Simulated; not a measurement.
A 2-atom cell of CdTe started from a crystallographic database, relaxed with r2SCAN: it is cubic, F-43m (No. 216); a = 6.560 Å in the conventional setting, 35.28 Å³ an atom. Around Cd lie 4 Te at 2.84 Å; around Te lie 4 Cd at 2.84 Å. The primitive cell holds 2 atoms in 70.57 Å³. Calculated for a static, non-magnetic cell.

Computed values: PBE gives a gap of 0.66 eV and PBE0 (25 % exact exchange) 2.16 eV; one over PBE's mean ε∞ is 0.113. Without spin-orbit coupling PBE's valence top is a threefold level at Γ and the gap is 0.662 eV; with it the level splits into four states above two, Δ₀ = 0.853 eV apart. HSE06+SOC (4×4×4) gives a least gap of 1.23 eV, direct. In PBE's bands the lowest conduction level rises by 0.387 eV from Γ to the point 0.0958 1/Å along Γ–X; the direct gap at Γ is 0.66 eV. r2SCAN's ε∞ is 7.53.

Taking the gap as linear in the share of unscreened exchange, estimate the gap of the hybrid whose share is 1/ε∞.
The slope is (2.16 − 0.66)/0.25 = 6.00 eV per unit share, so E_g ≈ 0.66 + 6.00 × 0.113 = 1.34 eV. The run with that share gives 1.31 eV (4×4×4 mesh), -0.03 eV from the straight line.

If the centre of gravity stays and the conduction band doesn't move, what gap follows with spin-orbit coupling?
The fourfold level rises by Δ₀/3 = 0.284 eV and the twofold one falls by 2Δ₀/3, so E_g ≈ 0.662 − 0.284 = 0.378 eV. The PBE+SOC run gives 0.395 eV, +0.017 eV from the estimate.

At what wavelength does absorption set in by HSE06+SOC, excitons left aside?
λ = 1239.84 eV nm/E: 1008 nm for the least gap. That lies in the infrared.

Estimate the electron mass at Γ from the rise of PBE's conduction level.
A parabola gives m*/mₑ = (ħ²/2mₑ) k²/ΔE = 3.810 × 0.0958²/0.387 = 0.090. The band flattens away from Γ; with E(1 + E/E_g) = ħ²k²/2m* the mass at the edge is 0.090/(1 + 0.387/0.66) = 0.057 (1/E_g is only a rough value for the bending). It is PBE's mass, and a gap that is too small makes it too light.

What refractive index and reflectivity at normal incidence follow, below the gap and above the phonons?
n = √7.53 = 2.744; R = ((n − 1)/(n + 1))² = (1.744/3.744)² = 21.7 % a face.

Only the levels marked +SOC include spin-orbit coupling.

The meshes of the hybrids are coarse, so their gaps aren't converged to the digits shown.

Cost: 10 timed runs behind this (inputs of 2 atoms) needed 1.9 s to 2.3 min of wall time each (median 20 s), on 2 threads of Arm Neoverse V2. Among them: PBE band structure, 3.4 s; PBE relaxation, 4.8 s; r2SCAN relaxation, 11 s; PBE0 single point, 29 s. Launch command: `dft run input.yaml --threads 2 --pin off --max-ram 2211MiB --backend cpu --events-out ev --progress --plain --runs-dir out`. This isn't a like-for-like benchmark. The hosts were shared, so the times are rough. The program was a development build.
